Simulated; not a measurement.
## CuAu3: distorted cells

Level of theory: DFT PBE, scalar-relativistic, plane waves, PAW.

Cutoff 420 eV; k points 10×10×10 on the computed 4-atom cell (Γ-centred); Gaussian smearing, width 0.10 eV; no spin polarisation.

Reference cell:

```
CELL_PARAMETERS angstrom
3.98000 0.00000 0.00000
0.00000 3.98000 0.00000
0.00000 0.00000 3.98000
ATOMIC_POSITIONS crystal
Cu 0.00000 0.00000 0.00000
Au 0.00000 0.50000 0.50000
Au 0.50000 0.00000 0.50000
Au 0.50000 0.50000 0.00000
```

Each variant moves atoms of this cell by the vectors given, if any (Å), and then applies a symmetric strain (tensor components, Cartesian axes). The reference cell isn't relaxed at this level. Energies are per atom at zero smearing, counted from the lowest variant. Pressure is positive in compression.

1. strain (xx yy zz yz xz xy, %) -2.98 -5.89 -2.79 0.14 -1.95 0.90
2. strain (xx yy zz yz xz xy, %) -1.12 -1.12 -1.12 0.00 0.00 0.00
3. strain (xx yy zz yz xz xy, %) 3.38 0.38 3.38 0.00 0.00 0.00; moves: Cu1 (0.000, 0.090, 0.000); Au2 (0.000, -0.005, 0.000); Au3 (0.000, -0.079, 0.000); Au4 (0.000, -0.005, 0.000)
4. strain (xx yy zz yz xz xy, %) 4.28 4.28 4.28 0.00 0.00 0.00
5. strain (xx yy zz yz xz xy, %) -1.00 -1.00 -1.00 0.00 0.00 0.00
6. strain (xx yy zz yz xz xy, %) -1.95 -1.95 -1.95 0.00 0.00 0.00
7. strain (xx yy zz yz xz xy, %) -3.40 -3.40 -3.40 0.00 0.00 0.00

| variant | ΔE (meV/atom) | P (GPa) | largest force (eV/Å) | space group |
| --- | --- | --- | --- | --- |
| 1 | 253.8 | 38.71 | 0.00 | P-1 |
| 2 | 45.0 | 14.76 | 0.00 | Pm-3m |
| 3 | 0.0 | -2.13 | 0.60 | P4mm |
| 4 | 25.2 | -8.45 | 0.00 | Pm-3m |
| 5 | 40.2 | 14.01 | 0.00 | Pm-3m |
| 6 | 86.8 | 20.64 | 0.00 | Pm-3m |
| 7 | 194.3 | 33.02 | 0.00 | Pm-3m |

Spin–orbit coupling is left out, which can shift energies with elements as heavy as these.

Timing: 7 timed runs behind this (PBE single point; inputs of 4 atoms) needed 11 s to 1.8 min of wall time each (median 14 s), on one thread (processor not recorded). Launch command: `dft run input.yaml --threads 1 --pin off --max-ram 1331MiB --backend cpu --events-out ev --progress --plain --runs-dir out`. The program was a development build.
